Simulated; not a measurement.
**How much do the gradients of CoSn depend on the method?**

Cell: a computed structure from the Materials Project (it need not be an observed phase).

Space group P6/mmm (No. 191); a = 5.2460, c = 4.1876 Å, γ = 120.00°.

```
site  Wyckoff  site symmetry       x       y       z
  Co       3f            mmm  0.0000  0.5000  0.0000
 Sn4       2d           -6m2  0.6667  0.3333  0.5000
 Sn6       1a          6/mmm  0.0000  0.0000  0.0000
```

One atom of each set is listed.

First run. Computed with an electronic-structure code: DFT, PBE, plane waves and PAW, scalar-relativistic, collinear spin, 420 eV cutoff, Γ-centred 7×7×7 k-points, Fermi–Dirac smearing 0.05 eV. Start moments as typed (μB): 2 on each Co, none on the rest.

```csv
site,V_zz (10²¹ V/m²),η
Co,3.25,0.56
Sn4,-23.8,0.00
Sn6,46.0,0.00
```

Second run. The same atoms and settings, except that the functional is r2SCAN, the cutoff is 500 eV and the mesh is 7×7×8.

Question: What does the second run give?

Answer: 

| site | V_zz | η | change of V_zz |
| --- | --- | --- | --- |
| Co | 3.61 | 0.67 | +0.36 |
| Sn4 | -22.1 | 0.00 | +1.75 |
| Sn6 | 47.8 | 0.00 | +1.86 |

The largest change of V_zz is on Sn6, from 46.0 to 47.8. In per cent, |V_zz| changes by +11 on Co, -7 to +4 on Sn (all sites that start above 2). Isomer shifts (Sn against SnO₂, from the density at the nucleus and a line fitted to measured compounds for each functional; the lines scatter by about 0.1 mm/s, so smaller changes between functionals mean little): Sn4 1.60 → 1.63 mm/s; Sn6 1.86 → 1.91 mm/s.

Without spin–orbit coupling (the program notes it for Sn) the gradients can shift by some per cent, and by up to a factor of two, as the program warns. The start moments die out, and the run ends without spin.
For the first run: With these PAW files V_zz is typically within 2 to 3 % of all-electron values, but misses above 10 % occur on Co.
For the second run: The program didn't check the stability of this electronic state in full, so a lower one may lie near. With these PAW files V_zz is typically within 2 to 3 % of all-electron values, but misses above 10 % occur on Co, Sn.

Time and hardware: of two timed runs behind this (inputs of 6 atoms), the shorter took 42 s of wall time and the longer 5 min, on one thread of Arm Neoverse V2. Launch command: `dft run input.yaml --threads 1 --pin off --max-ram 3072MiB --backend cpu --events-out ev --progress --plain --runs-dir out`. The hosts were shared, and the program was a development build.
